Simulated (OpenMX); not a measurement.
Runs of OpenMX 3.8.5 on TlBr. The structure is cubic, space group Pm-3m (No. 221). The conventional cell has a = 3.980 Å, b = 3.980 Å, c = 3.980 Å, α = 90.00°, β = 90.00°, γ = 90.00°. Tl (site symmetry m-3m) is surrounded by 8 Br at 3.45 Å. Br (site symmetry m-3m) is surrounded by 8 Tl at 3.45 Å. 

```tsv
task	potentials or basis	cell	k mesh	grid points, held for all volumes	max SCF cycles	gap on the mesh (eV)	pressure (GPa)	largest force (eV/Å)
band structure	OpenMX 2013 PBE set, Tl8.0-s3p2d2f2, Br7.0-s3p2d2f1, grid cutoff 500 Ry	as given	7 × 7 × 7	-	100	-	1.5	-
single point	OpenMX 2013 PBE set, Tl8.0-s3p2d2f1, Br7.0-s3p2d2, grid cutoff 700 Ry	atom 2 moved by [-0.05, 0.0, 0.0] A	5 × 5 × 5	-	100	2.61	-	0.02
single point	OpenMX 2013 PBE set, Tl8.0-s3p2d2f1, Br7.0-s3p2d2, grid cutoff 700 Ry	as given	5 × 5 × 5	-	100	2.61	(a)	-
single point	OpenMX 2013 PBE set, Tl8.0-s3p2d2f1, Br7.0-s3p2d2, grid cutoff 700 Ry	atom 2 moved by [0.05, 0.0, 0.0] A	5 × 5 × 5	-	100	2.61	-	0.02
single point	OpenMX 2013 PBE set, Tl8.0-s3p2d2f1, Br7.0-s3p2d2, grid cutoff 700 Ry	atom 1 moved by [-0.05, 0.0, 0.0] A	5 × 5 × 5	-	100	2.61	-	0.02
single point	OpenMX 2013 PBE set, Tl8.0-s3p2d2f1, Br7.0-s3p2d2, grid cutoff 700 Ry	atom 1 moved by [0.05, 0.0, 0.0] A	5 × 5 × 5	-	100	2.61	-	0.02
```

Alike in all rows: level PBE; no spin polarisation; smearing fermi-dirac 0.05 eV.

**Question.** Fill in the values left out.

**Answer.** (a) 1.6.

Caveats: the basis of atomic orbitals isn't converged, which shifts pressures, moduli and gaps; spin-orbit coupling is left out, which as a rule narrows the gap of such compounds by several tenths of an eV (some runs); an odd mesh through Γ misses points on the zone boundary, where band edges often lie (some runs); spin-orbit coupling is left out, which moves the levels of the heavy elements (some runs).

A k mesh can miss the band edges, and the runs leave out spin-orbit coupling on Br, Tl.

Wall time of the runs with 2 atoms in the input: PBE band structure, 2.7 min on one thread of Arm Neoverse V2; PBE single point (5 runs), 4.1 to 5.2 min each on one thread of Intel Xeon Platinum 8259CL (Skylake/Cascade Lake). Launch command: `openmx TlBr.dat -nt 1 > TlBr.std`. This isn't a like-for-like benchmark. The hosts were shared with other jobs.
